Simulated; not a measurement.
## What DFT gives for Hg3S2Cl2

```
Cl S Hg
1.0
    -4.44621    4.44621    4.44621
     4.44621   -4.44621    4.44621
     4.44621    4.44621   -4.44621
Cl S Hg
4 4 6
Direct
  0.04400 0.04400 0.04400
  0.50000 0.00000 0.45600
  0.45600 0.50000 0.00000
  0.00000 0.45600 0.50000
  0.53600 0.53600 0.53600
  0.50000 0.00000 0.96400
  0.96400 0.50000 0.00000
  0.00000 0.96400 0.50000
  0.25000 0.54800 0.29800
  0.75000 0.95200 0.20200
  0.29800 0.25000 0.54800
  0.20200 0.75000 0.95200
  0.54800 0.29800 0.25000
  0.95200 0.20200 0.75000
```

Level: LDA, no spin polarisation; 420 eV; 4×4×4 Γ-centred mesh; fermi-dirac occupations (width 0.1 eV); the program, fixed geometry.

**Charges.** Bader charges in e: Hg +0.57, S -0.28, Cl -0.57. In the mean Hg gives up most and Cl takes most.
**Formation energy.** -0.48 eV an atom against the elements' usual phases (free molecules for gases, crystals otherwise, with no correction for O₂ or N₂), so it is bound against them; other compounds may still compete. Relaxing would lower it.
**Band edges.** Within 0.7 eV of the edges, the states project mainly on Cl p (60 %) and S p (24 %) below the gap and on Hg s (40 %) and S p (33 %) above it.
**Stress.** The pressure is -1.2 GPa (compression positive), so with the atoms held at these fractions the cell would first shrink.
**Electronic structure.** The gap is 1.96 eV, indirect (the least direct gap found is 2.07 eV). A semilocal functional usually gives too small a gap.
**Contacts.** S–Hg at 2.40 Å: least valence density 0.63 e/Å³ and ELF 0.50 there. Cl–Hg at 2.91 Å: least valence density 0.21 e/Å³ and ELF 0.14 there. These are pseudo-fields; inside the PAW spheres they differ from the all-electron ones.
**Forces.** The largest is on Cl2 (and as large on other atoms): 0.16 eV/Å, components (0.09, 0.09, -0.09). It makes 78° with the line to a nearest neighbour, Hg9 at 2.91 Å.

Origin: a database entry at a rescaled volume. Caveats: no spin-orbit coupling, which can shift this gap by tenths of an eV.

A run of the calculation behind this (14 atoms in its input) needed 5.1 min of wall time on one thread of Intel Xeon Platinum 8375C (Ice Lake). The command was `dft run input.yaml --threads 1 --pin off --max-ram 2560MiB --backend cpu --events-out ev --progress --plain --runs-dir out`. The host was shared, so the time is rough. The program was a development build.
